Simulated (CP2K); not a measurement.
ZrRu under changes of volume

One of the cells (17.212 Å³/atom); the others are scaled copies at fixed shape and fractional positions:

```
Ru Zr
1.0
     3.25300    0.00000    0.00000
     0.00000    3.25300    0.00000
     0.00000    0.00000    3.25300
Ru Zr
1 1
Direct
  0.00000 0.00000 0.00000
  0.50000 0.50000 0.50000
```

| Quantity | Value |
| --- | --- |
| Program | CP2K 2026.2 |
| Functional | PBE |
| Potentials or basis | POTENTIAL_UZH Ru GTH-PBE-q16, Zr GTH-PBE-q12; TZVP-MOLOPT-PBE-GTH basis |
| Density cutoff | 6123 eV |
| k mesh | 8 × 8 × 8 |
| Occupations | fermi-dirac, width 0.05 eV |
| Spin | no spin polarisation |

```tsv
volume (Å³/atom)	energy over the lowest point (meV/atom)	pressure (GPa)
16.179	75.87	18.4
16.523	42.10	13.2
16.867	18.87	8.6
17.212	?	?
17.556	0.00	0.6
17.900	2.58	-2.8
18.244	12.12	-5.9
```

Problem. What does the run at 17.212 Å³/atom give?

Solution. Energy over the lowest point 5.15 meV/atom; pressure 4.4 GPa.

Worked out: A Birch-Murnaghan fit of order 3 (a polynomial in V^(-2/3)) to the other rows has its minimum at 17.61 Å³/atom with B0 = V·E''(V) = 181 GPa and B' = 4.3. It gives 5.13 meV/atom at 17.212 Å³/atom, against the run's 5.15, and -dE/dV = 4.3 GPa, against 4.4.

Energies are extrapolated to zero smearing.

Caveats: the basis of atomic orbitals isn't converged, which shifts pressures, moduli and gaps.

Cost: 7 timed runs behind this (PBE single point; inputs of 2 atoms) took 68 s to 2.1 min of wall time each (median 98 s), on one thread of Arm Neoverse V1. Launch command: `OMP_NUM_THREADS=1 cp2k.psmp -i zrru_eos.inp -o zrru_eos.out`. The hosts were shared with other jobs, which can slow a run.
